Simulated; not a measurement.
# ZnO (P6_3mc), generalised stacking fault

Level of theory: DFT PBE, scalar-relativistic, plane waves, PAW. Cutoff 420 eV, Γ-centred 9×9×3 k-points, Gaussian smearing of 0.05 eV. No spin polarisation. Energies are free energies at this smearing, counted from the undisturbed cell; pressure is positive in compression.

The undisturbed cell (as given, not relaxed at this level; it stands at 4.9 GPa):

```
CELL_PARAMETERS angstrom
-1.62470 -2.81406 0.00000
1.62470 -2.81406 0.00000
0.00000 0.00000 10.40760
ATOMIC_POSITIONS crystal
Zn 0.66667 0.66667 0.90450
Zn 0.66667 0.66667 0.40450
Zn 0.33333 0.33333 0.15450
Zn 0.33333 0.33333 0.65450
O 0.66667 0.66667 0.09555
O 0.66667 0.66667 0.59555
O 0.33333 0.33333 0.34555
O 0.33333 0.33333 0.84555
```

The cut lies on the cell's a–b face, a (0 0 1) plane (indices in the standard cell, whose axes needn't be the Cartesian ones shown) of area 9.14 Å², between layers 1.99 Å apart. Vector c is tilted by f times 1·a + 1·b (length 5.628 Å) with the atoms' Cartesian places fixed: one unrelaxed fault a cell.

```
     f  γ (mJ/m²) shear traction, the slope of γ along the slip (GPa) gap on the mesh (eV)
0.0000          0                                                  0.0                  0.80
0.0833        133                                                  5.8                  0.78
0.1667        520                                                  9.9                  0.68
0.2500        936                                                  6.5                  0.57
0.3333       1080                                                  0.0                  0.54
0.4167       1027                                                 -1.1                  0.53
0.5000       1062                                                  3.0                  0.47
0.5833       1282                                                  5.4                  0.38
0.6667       1444                                                  0.0                  0.31
0.7500       1204                                                -10.0                  0.43
0.8333        627                                                -12.8                  0.64
0.9167        148                                                 -6.7                  0.77
```

Timing: 12 of the runs behind this (PBE single point; inputs of 8 atoms) took 2.7 to 16 s of wall time each (median 12 s), on 2 threads of Arm Neoverse V2 or Intel Xeon 6975P-C (Granite Rapids). Launch command: `dft run input.yaml --threads 2 --pin off --max-ram 5120MiB --backend cpu --events-out ev --progress --plain --runs-dir out`. The hosts were shared, and the program was a development build.
